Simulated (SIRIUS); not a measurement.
# AlP (F-43m) in SIRIUS: reference runs

How does AlP come out in PBEsol? The cell is run as given, then over a range of volumes.

Everything below comes from runs of SIRIUS 7.12.0. Logs are shortened: lines on timing, memory, paths and dates and some standing lists are left out, and cuts for length are marked. The log counts tension as positive stress, the text compression.

**The experiment to reproduce.**

From a printed reference work, data compilation, for a bulk crystal of AlP at 4.2 K: band gap 2.505 eV (indirect).

How close the calculation comes is told below.

## (1) The structure

It takes space group F-43m (No. 216, cubic). Conventional cell: a = 5.451 Å, b = 5.451 Å, c = 5.451 Å, α = 90.00°, β = 90.00°, γ = 90.00°. Around P (site symmetry -43m) lie 4 Al at 2.36 Å. Al (site symmetry -43m) has 4 P at 2.36 Å as nearest neighbours.

## (2) Single point, PBEsol

sirius.json reads:

```json
{
  "control": {
    "processing_unit": "cpu",
    "verbosity": 2,
    "num_bands_to_print": 10,
    "print_forces": true,
    "print_stress": true
  },
  "parameters": {
    "electronic_structure_method": "pseudopotential",
    "xc_functionals": ["XC_GGA_X_PBE_SOL", "XC_GGA_C_PBE_SOL"],
    "gk_cutoff": 6.7,
    "pw_cutoff": 13.4,
    "ngridk": [8, 8, 8],
    "shiftk": [0, 0, 0],
    "smearing": "fermi_dirac",
    "smearing_width": 0.0018374661,
    "num_bands": 10,
    "num_mag_dims": 0,
    "num_dft_iter": 100,
    "energy_tol": 1e-08,
    "density_tol": 1e-06
  },
  "iterative_solver": {
    "type": "davidson",
    "min_tolerance": 1e-10
  },
  "mixer": {
    "type": "anderson",
    "beta": 0.7,
    "max_history": 8
  },
  "settings": {
    "tol_ne": 1e-10,
    "pseudo_grid_cutoff": 6.5
  },
  "unit_cell": {
    "lattice_vectors": [
      [0.0, 5.150448552668, 5.150448552668],
      [5.150448552668, 0.0, 5.150448552668],
      [5.150448552668, 5.150448552668, 0.0]
    ],
    "atom_coordinate_units": "lattice",
    "atom_types": ["P", "Al"],
    "atom_files": {
      "Al": "Al.json",
      "P": "P.json"
    },
    "atoms": {
      "P": [
        [0.75, 0.75, 0.75]
      ],
      "Al": [
        [0.0, 0.0, 0.0]
      ]
    }
  }
}
```

Potentials or basis: PseudoDojo 0.4.1 PBEsol standard (scalar relativistic).

On the command line:

```console
> upf_to_json Al.upf
> upf_to_json P.upf
> OMP_NUM_THREADS=1 sirius.scf --input=sirius.json --output=out.json --task=0
```

What it wrote:

```text
[info] SIRIUS version : 7.12.0
[info] number of MPI ranks           : 1
[info] MPI grid                      : 1 1
[info] maximum number of OMP threads : 1
[fft] FFT context for density and potential
[fft] =====================================
[fft]   comm size                             : 1
[fft]   plane wave cutoff                     : 13.4
[fft]   grid size                             : 36 36 36   total : 46656
[fft]   grid limits                           : -17 18   -17 18   -17 18
[fft]   number of G-vectors within the cutoff : 5509
[fft]   local number of G-vectors             : 5509
[fft]   number of G-shells                    : 330
[fft] FFT context for coarse grid
[fft] =====================================
[fft]   comm size                             : 1
[fft]   plane wave cutoff                     : 13.4
[fft]   grid size                             : 36 36 36   total : 46656
[fft]   grid limits                           : -17 18   -17 18   -17 18
[fft]   number of G-vectors within the cutoff : 5509
[fft]   local number of G-vectors             : 5509
[fft]   number of G-shells                    : 330
[unit cell] lattice vectors
[unit cell]   a1 :       0.0000000000      5.1504485527      5.1504485527
[unit cell]   a2 :       5.1504485527      0.0000000000      5.1504485527
[unit cell]   a3 :       5.1504485527      5.1504485527      0.0000000000
[unit cell] reciprocal lattice vectors
[unit cell]   b1 :      -0.6099648645      0.6099648645      0.6099648645
[unit cell]   b2 :       0.6099648645     -0.6099648645      0.6099648645
[unit cell]   b3 :       0.6099648645      0.6099648645     -0.6099648645
[unit cell] unit cell volume :       273.25313665 [a.u.^3]
[unit cell] 1/sqrt(omega)    :         0.06049471
[unit cell] MT volume        :         0.00000000 ( 0.00%)
[unit cell] IT volume        :       273.25313665 (100.00%)
[unit cell] number of atom types : 2
[unit cell] type id : 0 symbol :  P mt_radius :  12.970000 num_atoms : 1
[unit cell] type id : 1 symbol : Al mt_radius :  18.750000 num_atoms : 1
[unit cell] total number of atoms : 2
[unit cell] number of symmetry classes : 2
[unit cell] number of PAW atoms : 0
[unit cell] atom id  type id  class id             position                      vector_field
[unit cell] ------------------------------------------------------------------------------------------
[unit cell]      0        0        0      0.75000   0.75000   0.75000      0.00000   0.00000   0.00000
[unit cell]      1        1        1      0.00000   0.00000   0.00000      0.00000   0.00000   0.00000
[unit cell] atom id         position (Cartesian, a.u.)
[unit cell] ---------------------------------------------
[unit cell]      0       7.725673    7.725673    7.725673
[unit cell]      1       0.000000    0.000000    0.000000
[unit cell] class id : 0 atom id : 0
[unit cell] class id : 1 atom id : 1
[unit cell] minimum bond length:     4.460419
[unit cell] total number of pseudo wave-functions: 8
[sym] space group number   : 216
[sym] international symbol : F-43m
[sym] Hall symbol          : F -4 2 3
[sym] space group transformation matrix :
[sym]   0.0000  0.5000  0.5000
[sym]  -0.5000 -0.5000  0.0000
[sym]   0.5000  0.0000  0.5000
[sym] space group origin shift :
[sym]   0.0000  0.0000  0.0000
[sym] number of space group operations  : 24
[sym] number of magnetic group operations : 24
[sym] metric tensor error: 0.0000e+00
[sym] rotation matrix error: 0.0000e+00
[sym] symmetry operations
[... list of symmetry operations ...]
[atom type] label          : P
[atom type] --------------------------------------------------------------------------------
[atom type] symbol         : P
[atom type] name           :
[... 202 lines left out ...]
[find] Free energy (E-TS)             :      -9.28328667 (Ha),     -18.56657334 (Ry)
[find] band gap (eV)                  :       1.43519914
[find] Efermi                         :       0.21108018
[find] iteration : 3, RMS (target) : 1.7337e-03 (1.0000e-06) , energy difference (target) : -8.6550e-05 (1.0000e-08)
[find] | SCF iteration   4 out of 100|
[diagonalize] iterative solver tolerance (occupied, empty): 0.000173372 0.000173372
[diagonalize] average number of iterations: 4.89655
[find] Total energy                   :      -9.28330622 (Ha),     -18.56661245 (Ry)
[... 108 lines left out ...]
[find] | SCF iteration  18 out of 100|
[diagonalize] iterative solver tolerance (occupied, empty): 4.54358e-09 4.54358e-09
[diagonalize] average number of iterations: 1.62069
[find] Total energy                   :      -9.28331358 (Ha),     -18.56662715 (Ry)
[find] Free energy (E-TS)             :      -9.28331358 (Ha),     -18.56662715 (Ry)
[find] band gap (eV)                  :       1.42560444
[find] Efermi                         :       0.21121634
[find] iteration : 18, RMS (target) : 1.1193e-06 (1.0000e-06) , energy difference (target) : -7.2120e-13 (1.0000e-08)
[find] bands are converged : true
[find] iterative solver converged : false
[find] +------------------------------+
[find] | SCF iteration  19 out of 100|
[find] +------------------------------+
[diagonalize] iterative solver tolerance (occupied, empty): 2.27179e-09 2.27179e-09
[diagonalize] average number of iterations: 2.17241
[diagonalize] Lowest band energies
[diagonalize] ik:    0   -0.240164    0.184658    0.184658    0.184658    0.302795    0.350217    0.350217    0.350217    0.556922    0.630451
[diagonalize] ik:    1   -0.233756    0.138865    0.179118    0.179118    0.318315    0.360715    0.360715    0.369487    0.488761    0.488761
[diagonalize] ik:    2   -0.215693    0.066364    0.168167    0.168167    0.304131    0.371702    0.371702    0.436552    0.487839    0.487839
[diagonalize] ik:    3   -0.191310    0.005275    0.159446    0.159446    0.290233    0.364244    0.364244    0.479380    0.539337    0.539337
[diagonalize] ik:    4   -0.177392   -0.021331    0.156291    0.156291    0.285242    0.358825    0.358825    0.482065    0.606038    0.615090
[diagonalize] ...
[diagonalize] ik:   24   -0.169453    0.013988    0.090816    0.109980    0.290598    0.325231    0.434790    0.517904    0.556874    0.621006
[diagonalize] ik:   25   -0.156019    0.001106    0.065061    0.103648    0.305292    0.374854    0.421131    0.490256    0.534290    0.622277
[diagonalize] ik:   26   -0.160674    0.006087    0.059289    0.115869    0.322583    0.388344    0.411956    0.474322    0.517209    0.562644
[diagonalize] ik:   27   -0.151739   -0.005989    0.085344    0.090627    0.277591    0.313456    0.499951    0.514403    0.594434    0.622176
[diagonalize] ik:   28   -0.150766    0.002627    0.065487    0.078720    0.339626    0.401999    0.406782    0.416039    0.596748    0.622186
[find] Charges and magnetic moments
[find] --------------------------------------------------------------------------------
[find] total charge          : 8.000000
[find] Energy
[find] --------------------------------------------------------------------------------
[find] valence_eval_sum               :       0.16006640
[find] <rho|V^{XC}>                   :      -3.32585901
[find] <rho|E^{XC}>                   :      -3.13014099
[find] <mag|B^{XC}>                   :       0.00000000
[find] <rho|V^{H}>                    :       1.80948538
[find] one-electron contribution      :       1.67644002 (Ha),       3.35288004 (Ry)
[find] hartree contribution           :       0.90474269
[find] xc contribution                :      -3.13014099
[find] ewald contribution             :      -8.73435526
[find] PAW contribution               :       0.00000000
[find] smearing (-TS)                 :      -0.00000000
[find] SCF correction                 :      -0.00000003
[find] Total energy                   :      -9.28331358 (Ha),     -18.56662715 (Ry)
[find] Free energy (E-TS)             :      -9.28331358 (Ha),     -18.56662715 (Ry)
[find] band gap (eV)                  :       1.42560750
[find] Efermi                         :       0.21121630
[find] iteration : 19, RMS (target) : 2.2672e-07 (1.0000e-06) , energy difference (target) : -2.6468e-13 (1.0000e-08)
[find] bands are converged : true
[find] iterative solver converged : false
[find] converged after 20 SCF iterations!
[find] Charges and magnetic moments
[find] --------------------------------------------------------------------------------
[find] total charge          : 8.000000
[find] Energy
[find] --------------------------------------------------------------------------------
[find] valence_eval_sum               :       0.16006640
[find] <rho|V^{XC}>                   :      -3.32585901
[find] <rho|E^{XC}>                   :      -3.13014099
[find] <mag|B^{XC}>                   :       0.00000000
[find] <rho|V^{H}>                    :       1.80948538
[find] one-electron contribution      :       1.67644002 (Ha),       3.35288004 (Ry)
[find] hartree contribution           :       0.90474269
[find] xc contribution                :      -3.13014099
[find] ewald contribution             :      -8.73435526
[find] PAW contribution               :       0.00000000
[find] smearing (-TS)                 :      -0.00000000
[find] SCF correction                 :      -0.00000003
[find] Total energy                   :      -9.28331358 (Ha),     -18.56662715 (Ry)
[find] Free energy (E-TS)             :      -9.28331358 (Ha),     -18.56662715 (Ry)
[find] band gap (eV)                  :       1.42560750
[find] Efermi                         :       0.21121630
[ground_state] === stress tensor components [kbar] ===
[ground_state] === stress_kin ===
[ground_state] -2432.966918   -0.000000    0.000000
[ground_state]    -0.000000-2432.966918    0.000000
[ground_state]     0.000000    0.000000-2432.966918
[ground_state] === stress_har ===
[ground_state]  -324.710460    0.000000    0.000000
[ground_state]     0.000000 -324.710460    0.000000
[ground_state]     0.000000    0.000000 -324.710460
[ground_state] === stress_ewald ===
[ground_state]  3134.743766    0.000000    0.000000
[ground_state]     0.000000 3134.743766    0.000000
[ground_state]     0.000000    0.000000 3134.743766
[ground_state] === stress_vloc ===
[ground_state]   866.145779    0.000000    0.000000
[ground_state]     0.000000  866.145779    0.000000
[ground_state]     0.000000    0.000000  866.145779
[ground_state] === stress_xc ===
[ground_state]   212.837056   -0.000000    0.000000
[ground_state]    -0.000000  212.837056    0.000000
[ground_state]     0.000000    0.000000  212.837056
[ground_state] === stress_core ===
[ground_state]   739.633193    0.000000    0.000000
[ground_state]     0.000000  739.633193    0.000000
[ground_state]     0.000000    0.000000  739.633193
[ground_state] === stress_nonloc ===
[ground_state] -2204.428572   -0.000000    0.000000
[ground_state]    -0.000000-2204.428572    0.000000
[ground_state]     0.000000    0.000000-2204.428572
[ground_state] === stress_us_nl ===
[ground_state] -2204.428572   -0.000000    0.000000
[ground_state]    -0.000000-2204.428572    0.000000
[ground_state]     0.000000    0.000000-2204.428572
[ground_state] === stress_total ===
[ground_state]    -8.746156   -0.000000    0.000000
[ground_state]    -0.000000   -8.746156    0.000000
[ground_state]     0.000000    0.000000   -8.746156
[ground_state] ==== total Forces in Ha/bohr =====
[ground_state] atom:    0, force:       0.0000000      0.0000000      0.0000000
[ground_state] atom:    1, force:       0.0000000      0.0000000     -0.0000000
[ground_state] ==== ultrasoft contribution from Qij =====
[ground_state] atom:    0, force:       0.0000000      0.0000000      0.0000000
[ground_state] atom:    1, force:       0.0000000      0.0000000      0.0000000
[ground_state] ==== non-local contribution from Beta-projector =====
[ground_state] atom:    0, force:       0.0000000      0.0000000      0.0000000
[ground_state] atom:    1, force:       0.0000000      0.0000000     -0.0000000
[ground_state] ==== contribution from local potential =====
[ground_state] atom:    0, force:       0.0000000      0.0000000      0.0000000
[... 5 lines left out ...]
[ground_state] atom:    0, force:       0.0000000      0.0000000      0.0000000
[ground_state] atom:    1, force:       0.0000000      0.0000000      0.0000000
[~DFT_ground_state] local op. applied: 12682
[~DFT_ground_state] evp. work count: 5233.88
[~DFT_ground_state] number of iterative solver steps: 1304
```

It took 7.4 s on 1 thread of AMD EPYC 9R45 (Zen 5), shared host; peak memory 0.17 GiB.

What came out:

```
Free energy            : -252.6118 eV
Pressure               : 0.9 GPa
Band gap on the k mesh : 1.43 eV
```

## (3) Single point, PBEsol, 19.03 Å³/atom (volume scaled by 0.94)

Changes to sirius.json since step 2:

```diff
@@ -38,5 +38,5 @@
     "lattice_vectors": [
-      [0.0, 5.150448552668, 5.150448552668],
-      [5.150448552668, 0.0, 5.150448552668],
-      [5.150448552668, 5.150448552668, 0.0]
+      [0.0, 5.045307855839, 5.045307855839],
+      [5.045307855839, 0.0, 5.045307855839],
+      [5.045307855839, 5.045307855839, 0.0]
     ],
```

Potentials or basis: PseudoDojo 0.4.1 PBEsol standard (scalar relativistic).

On the command line:

```console
> upf_to_json Al.upf
> upf_to_json P.upf
> OMP_NUM_THREADS=1 sirius.scf --input=sirius.json --output=out.json --task=0
```

It took 6.3 s on 1 thread of AMD EPYC 9R45 (Zen 5), shared host; peak memory 0.17 GiB.

It converged, with:

| Item | Value |
| --- | --- |
| Free energy | -252.5530 eV |
| Pressure | 7.2 GPa |
| Band gap on the k mesh | 1.30 eV |

(Part 1 of 2 ends here.)
